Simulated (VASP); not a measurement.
Zn15CuO16 (a cell with a defect):

```
Cu Zn O
1.0
     6.49880    0.00000    0.00000
    -3.24940    5.62813    0.00000
     0.00000    0.00000   10.40760
Cu Zn O
1 15 16
Direct
  0.16667 0.33333 0.00000
  0.16667 0.33333 0.50000
  0.16667 0.83333 0.00000
  0.16667 0.83333 0.50000
  0.66667 0.33333 0.00000
  0.66667 0.33333 0.50000
  0.66667 0.83333 0.00000
  0.66667 0.83333 0.50000
  0.33333 0.16667 0.25000
  0.33333 0.16667 0.75000
  0.33333 0.66667 0.25000
  0.33333 0.66667 0.75000
  0.83333 0.16667 0.25000
  0.83333 0.16667 0.75000
  0.83333 0.66667 0.25000
  0.83333 0.66667 0.75000
  0.16667 0.33333 0.19105
  0.16667 0.33333 0.69105
  0.16667 0.83333 0.19105
  0.16667 0.83333 0.69105
  0.66667 0.33333 0.19105
  0.66667 0.33333 0.69105
  0.66667 0.83333 0.19105
  0.66667 0.83333 0.69105
  0.33333 0.16667 0.44105
  0.33333 0.16667 0.94105
  0.33333 0.66667 0.44105
  0.33333 0.66667 0.94105
  0.83333 0.16667 0.44105
  0.83333 0.16667 0.94105
  0.83333 0.66667 0.44105
  0.83333 0.66667 0.94105
```

Base run:

```yaml
Program: VASP 6.6.1
Functional: PBEsol
Potentials_or_basis: VASP PAW PBE potentials, release 64 (Cu, Zn, O)
Cutoff: 450 eV
k_mesh: 3 × 3 × 2
Occupations: gaussian, width 0.03 eV
Spin: collinear spin, ferromagnetic start
Hubbard_terms: Cu d U = 5 eV
```

Its results: band gap on the k mesh 0.65 eV, direct; net moment 1.00 μB per cell; site moments Cu +0.72; Zn -0.00, +0.00, +0.01; O +0.02, +0.00, +0.03, +0.07, +0.08 μB; largest force 0.551 eV/Å.

The run is repeated on the same cell with these changes: further incar settings from LREAL = Auto; ALGO = All; EDIFF = 1e-05; NBANDS = 170; ISYM = 0 to LREAL = Auto; ALGO = Normal; EDIFF = 1e-05; NBANDS = 170. What comes out?

Band gap on the k mesh none (metal or under the smearing width); net moment -1.00 μB per cell; site moments Cu -0.53; Zn -0.00, -0.01; O -0.04, -0.00, -0.11, +0.00, -0.01 μB; largest force 0.198 eV/Å.

Caveats: some runs use coarse meshes; the PAW data sets were made with another functional, which shifts forces and pressure a little.

A k mesh can miss the band edges.

Not every run made on this cell is shown here.

Of two timed runs behind this (PBEsol+U single point; inputs of 32 atoms), the shorter took 7.4 min of wall time and the longer 14 min, on 4 MPI ranks of Intel Xeon Platinum 8488C (Sapphire Rapids). Launch command: `mpirun -np 4 vasp_std > vasp.out`. The hosts were shared with other jobs.
